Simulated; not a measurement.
Method: DFT PBE, scalar-relativistic, plane waves, PAW.

Levels along Γ–Y–C0 | Σ0–Γ–Z–A0 | E0–T–Y | Γ–S–R–Z–T, in eV from the Fermi level, sorted by energy at each point. Points in fractions of the primitive reciprocal vectors: Γ (0.000 0.000 0.000), Y (-0.500 0.500 0.000), C0 (-0.257 0.743 0.000), Σ0 (0.257 0.257 0.000), Z (0.000 0.000 0.500), A0 (0.257 0.257 0.500), E0 (-0.257 0.743 0.500), T (-0.500 0.500 0.500), S (0.000 0.500 0.000), R (0.000 0.500 0.500).
```tsv
point	k (1/Å, with 2π)	band 32	band 33	band 34	band 35	band 36	band 37	band 38
Γ	0.000	-3.20	-1.94	0.42	0.62	0.78	0.84	1.33
-	0.046	-3.20	-1.94	0.44	0.61	0.80	0.83	1.32
-	0.092	-3.21	-1.93	0.48	0.59	0.82	0.83	1.30
-	0.138	-3.22	-1.92	0.54	0.57	0.80	0.87	1.23
-	0.184	-3.24	-1.91	0.56	0.62	0.78	0.92	1.15
-	0.230	-3.25	-1.89	0.54	0.70	0.76	0.98	1.09
-	0.276	-3.26	-1.88	0.53	0.74	0.76	1.03	1.06
Y	0.322	-3.27	-1.87	0.53	0.74	0.78	1.05	1.06
-	0.453	-2.94	-1.77	0.33	0.67	0.70	0.86	0.99
-	0.585	-2.48	-1.55	-0.13	0.36	0.44	0.78	0.79
-	0.716	-2.05	-1.39	-0.43	-0.04	0.24	0.24	0.50
-	0.848	-1.70	-1.42	-0.61	-0.30	-0.16	0.19	0.28
-	0.980	-1.58	-1.48	-0.92	-0.42	-0.18	-0.14	0.38
-	1.111	-1.73	-1.27	-1.20	-0.58	-0.49	0.11	0.73
C0	1.243	-1.84	-1.35	-0.96	-0.84	-0.69	0.44	0.81
Σ0	1.243	-1.84	-1.35	-0.96	-0.84	-0.69	0.44	0.81
-	1.382	-1.99	-1.34	-0.99	-0.95	-0.53	0.76	0.77
-	1.521	-2.10	-1.16	-1.12	-0.89	-0.12	0.34	0.90
-	1.661	-2.31	-0.93	-0.81	-0.71	-0.44	0.63	0.66
-	1.800	-2.65	-0.98	-0.48	-0.42	-0.32	0.68	0.81
-	1.939	-2.71	-1.46	-0.06	0.07	0.28	0.79	0.88
-	2.079	-2.92	-1.81	0.28	0.48	0.71	0.88	1.02
Γ	2.218	-3.20	-1.94	0.42	0.62	0.78	0.84	1.33
-	2.361	-3.06	-1.66	0.07	0.25	0.44	0.65	1.11
-	2.505	-2.28	-1.14	-0.77	-0.23	-0.18	0.26	0.54
-	2.648	-1.55	-1.49	-0.90	-0.72	-0.65	-0.10	0.32
-	2.791	-2.21	-1.21	-1.11	-1.04	-0.81	0.07	0.77
-	2.934	-2.44	-1.59	-1.31	-1.07	-0.65	0.89	0.91
-	3.077	-2.49	-1.78	-1.55	-0.83	-0.30	0.32	0.95
Z	3.221	-2.78	-1.72	-1.72	-0.38	-0.38	0.35	0.35
-	3.360	-2.96	-1.86	-1.86	-0.21	-0.21	0.53	0.53
-	3.499	-3.25	-2.09	-2.09	0.15	0.15	0.97	0.97
-	3.639	-3.37	-2.11	-2.11	0.57	0.57	1.48	1.48
-	3.778	-3.47	-1.90	-1.90	1.03	1.03	1.99	1.99
-	3.917	-3.48	-1.65	-1.65	1.56	1.56	2.43	2.43
-	4.057	-3.43	-1.46	-1.46	2.11	2.11	2.73	2.73
A0	4.196	-3.38	-1.42	-1.42	2.26	2.26	2.86	2.86
E0	4.196	-3.38	-1.42	-1.42	2.26	2.26	2.86	2.86
-	4.328	-3.40	-1.53	-1.53	1.89	1.89	2.61	2.61
-	4.459	-3.44	-1.76	-1.76	1.35	1.35	2.20	2.20
-	4.591	-3.34	-2.01	-2.01	0.75	0.75	1.95	1.95
-	4.722	-3.01	-2.20	-2.20	0.11	0.11	1.95	1.95
-	4.854	-2.60	-2.19	-2.19	-0.47	-0.47	1.52	1.52
-	4.985	-2.59	-1.70	-1.70	-0.86	-0.86	0.71	0.71
T	5.117	-2.72	-1.25	-1.25	-1.08	-1.08	0.28	0.28
-	5.260	-2.74	-1.82	-1.50	-0.62	-0.53	0.12	0.68
-	5.403	-2.81	-2.00	-1.82	-0.13	0.18	0.23	0.89
-	5.547	-2.47	-2.04	-1.65	0.00	0.39	0.47	0.75
-	5.690	-2.29	-1.82	-1.01	-0.85	0.45	0.75	0.76
-	5.833	-2.61	-1.44	-0.99	-0.25	0.50	0.76	0.84
-	5.976	-3.07	-1.75	-0.06	0.45	0.66	0.96	1.01
Y	6.120	-3.27	-1.87	0.53	0.74	0.78	1.05	1.06
Γ	6.120	-3.20	-1.94	0.42	0.62	0.78	0.84	1.33
-	6.257	-2.93	-1.82	0.29	0.48	0.72	0.88	1.03
-	6.394	-2.70	-1.48	-0.03	0.07	0.35	0.73	0.94
-	6.532	-2.56	-1.06	-0.47	-0.34	-0.21	0.61	0.67
-	6.669	-2.37	-0.87	-0.83	-0.69	-0.35	0.55	0.56
-	6.806	-2.12	-1.11	-0.98	-0.93	-0.14	0.34	0.50
-	6.944	-1.91	-1.33	-1.13	-0.78	-0.43	0.31	0.71
S	7.081	-1.82	-1.40	-1.20	-0.59	-0.57	0.10	1.06
-	7.224	-1.99	-1.42	-1.34	-0.43	-0.37	0.35	1.18
-	7.368	-2.35	-1.67	-1.62	-0.10	0.20	0.91	1.32
-	7.511	-2.73	-1.95	-1.89	0.38	0.86	1.38	1.71
-	7.654	-3.08	-1.99	-1.97	0.99	1.54	1.68	2.07
-	7.797	-3.35	-1.79	-1.77	1.64	2.03	2.19	2.26
-	7.941	-3.36	-1.53	-1.52	2.08	2.33	2.56	2.74
R	8.084	-3.39	-1.42	-1.42	2.29	2.29	2.86	2.86
-	8.221	-3.42	-1.49	-1.49	2.01	2.01	2.69	2.69
-	8.358	-3.48	-1.69	-1.69	1.47	1.47	2.35	2.35
-	8.496	-3.44	-1.94	-1.94	0.94	0.94	1.96	1.96
-	8.633	-3.31	-2.12	-2.12	0.48	0.48	1.51	1.51
-	8.771	-3.20	-2.08	-2.08	0.08	0.08	1.01	1.01
-	8.908	-2.95	-1.85	-1.85	-0.23	-0.23	0.55	0.55
Z	9.045	-2.78	-1.72	-1.72	-0.38	-0.38	0.35	0.35
-	9.091	-2.77	-1.69	-1.69	-0.46	-0.46	0.45	0.45
-	9.137	-2.77	-1.62	-1.62	-0.64	-0.64	0.66	0.66
-	9.183	-2.75	-1.50	-1.50	-0.82	-0.82	0.90	0.90
-	9.229	-2.74	-1.37	-1.37	-0.99	-0.99	0.71	0.71
-	9.275	-2.73	-1.23	-1.23	-1.13	-1.13	0.50	0.50
-	9.321	-2.73	-1.22	-1.22	-1.12	-1.12	0.34	0.34
T	9.367	-2.72	-1.25	-1.25	-1.08	-1.08	0.28	0.28
```

The cell has space group Cmcm, 10 atoms and 70 electrons in the valence of the PAW potentials, and holds 2 elements, among them Nb; it is relaxed at this level.

Cutoff 420 eV, k mesh 12×12×12. No spin polarisation.

Question: Which material gives these bands?

Answer: Nb$_{2}$B$_{3}$, conventional cell a = 3.313 Å, b = 19.528 Å, c = 3.134 Å, α = 90.00°, β = 90.00°, γ = 90.00°. Other compounds weren't ruled out.

It was relaxed from a Materials Project cell.

Wall-clock times with 10 atoms in the input, where recorded: PBE single point, 6.2 min; PBE cell relaxation, 7.2 min. They ran on one thread of Arm Neoverse V2. Launch command: `dft run input.yaml --threads 1 --pin off --max-ram 2560MiB --backend cpu --events-out ev --progress --plain --runs-dir out`. The times give a sense of scale, and aren't a controlled comparison. The hosts were shared with other jobs. The program was a development build.
